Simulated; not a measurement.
A surface is cut from this relaxed crystal of NbAs₂:

```
Nb As
1.0
     4.71742   -1.70525   -0.00148
     4.71742    1.70525   -0.00148
    -3.86042    0.00000    6.85559
Nb As
2 4
Direct
  0.15684 0.15684 0.19583
  0.84316 0.84316 0.80417
  0.40519 0.40519 0.10682
  0.59481 0.59481 0.89318
  0.85857 0.85857 0.47149
  0.14143 0.14143 0.52851
```

Miller indices refer to the conventional cell of C2/m (No. 12), a = 9.435 Å, b = 3.411 Å, c = 7.868 Å, α = 90.00°, β = 119.40°, γ = 90.00°.

Consider the (001) slab of 12 planes, 13.3 Å thick with 15 Å of vacuum as cut; outer planes As (top) and As (bottom), all atoms relaxed.

Computed with DFT PBE, scalar-relativistic, plane waves, PAW. Plane waves to 420 eV, a k mesh through Γ of 11×8×1 on the computed 12-atom cell and Gaussian smearing (0.10 eV); no spin polarisation. A dipole correction removes the field between periodic images along c.

Q: Predict the surface energy (mean of both faces).

A: 1.38 J/m².

Q: Give the work function.

A: 4.87 eV.

Q: The top two planes lie 1.889 Å apart in the bulk. How does relaxation change this?

A: The spacing becomes 1.396 Å (-26.1 %).

Wall-clock times, where recorded: PBE single point (2 runs, 6 to 12 atoms), 59 s to 5.1 min each; PBE relaxation (12 atoms), 45 min. They ran on one thread of Intel Xeon Platinum 8375C (Ice Lake). This isn't a like-for-like benchmark. The hosts were shared, and the program was a development build.
